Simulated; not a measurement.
Cell and atoms are relaxed with the symmetry kept. Start:

```yaml
crystal:
  lattice:
    - [-3.03372, 3.03372, 4.82568]
    - [3.03372, -3.03372, 4.82568]
    - [3.03372, 3.03372, -4.82568]
  atoms:
    - { symbol: Ge, position: [0.50000, 0.50000, 0.00000] }
    - { symbol: Ge, position: [0.25000, 0.75000, 0.50000] }
    - { symbol: Se, position: [0.37503, 0.85872, 0.98372] }
    - { symbol: Se, position: [0.14128, 0.12500, 0.51631] }
    - { symbol: Se, position: [0.87500, 0.39130, 0.01628] }
    - { symbol: Se, position: [0.60870, 0.62497, 0.48369] }
```

The calculation used DFT PBE+D3(BJ), scalar-relativistic, plane waves, PAW.

Plane waves to 420 eV, a k mesh through Γ of 6×6×6 on the computed 6-atom cell and Gaussian smearing (0.02 eV); no spin polarisation.

Question: What does it relax to?

Answer: The volume decreases by 3.27 Å³/atom to 26.34 Å³/atom, and the energy falls by 18.8 meV/atom. Final structure:
```cif
data_structure
_symmetry_space_group_name_H-M 'I-42d'
_symmetry_Int_Tables_number 122
_cell_length_a 5.6383
_cell_length_b 5.6383
_cell_length_c 9.9437
_cell_angle_alpha 90.000
_cell_angle_beta 90.000
_cell_angle_gamma 90.000
_cell_volume 316.11
loop_
_atom_site_label
_atom_site_type_symbol
_atom_site_symmetry_multiplicity
_atom_site_Wyckoff_symbol
_atom_site_fract_x
_atom_site_fract_y
_atom_site_fract_z
_atom_site_occupancy
Ge1 Ge 4 b 0.50000 0.50000 0.00000 1
Se1 Se 8 d 0.76161 0.25000 0.12500 1
```

Course of the relaxation (steps run on the plane waves of an earlier cell, and the basis is chosen afresh near the end, so energy and pressure can step there; trial steps that raised the energy were taken back; energies are free energies):

```csv
step,E − E_final (meV/atom),largest force component (eV/Å),P (GPa),V (Å³/atom)
1,18.8,0.020,-1.58,29.61
2,3.1,0.063,-0.06,26.67
3,2.1,0.010,0.03,26.84
4,0.6,0.023,-0.01,26.76
5,0.0,0.008,0.00,26.55
6,-0.3,0.000,0.01,26.34
7,0.0,0.000,0.00,26.34
```

Cost: the PBE+D3(BJ) cell relaxation behind this (6 atoms in its input) needed 3.3 min of wall time on one thread (processor not recorded). The program was a development build.
